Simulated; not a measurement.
**What moves the pressure of Os?**

```
CELL_PARAMETERS angstrom
2.73410 0.00000 0.00000
-1.36705 2.36780 0.00000
0.00000 0.00000 4.31970
ATOMIC_POSITIONS crystal
Os 0.33333 0.66667 0.25000
Os 0.66667 0.33333 0.75000
```

Atom numbers follow the list: Os1, Os2.

The cell comes from COD entry 9017843, which wasn't checked; take it as a given geometry.

The calculation used DFT, PBE, all-electron LAPW, scalar-relativistic.

The runs use a Γ-centred 17×17×10 k mesh, Fermi–Dirac smearing of 0.08 eV, basis error target 1 meV/atom, no spin polarisation.

Spin–orbit coupling is off unless a change turns it on.

In this reference run the pressure is 8.8 GPa (positive in compression). Each change below is made alone, on the same k mesh, with fractional coordinates held unless an atom is moved; x, y and z are the Cartesian axes.

Task: One change shifts the pressure by +14.3 GPa. Which?
A. functional r2scan
B. functional lda
C. volume scaled by 1.03
D. z strained by +3 % at fixed volume
E. volume scaled by 0.97
F. no relativity

Result: E. The others give: z strained by +3 % at fixed volume, +0.2 GPa; volume scaled by 1.03, -12.1 GPa; functional lda, -17.4 GPa; no relativity, +33.7 GPa; functional r2scan, -7.7 GPa.

Timing: 7 timed runs behind this (inputs of 2 atoms) took 84 s to 1.9 min of wall time each (median 1.7 min), on one thread of Arm Neoverse V1 (where recorded). Some hosts were shared, and the program was a development build.
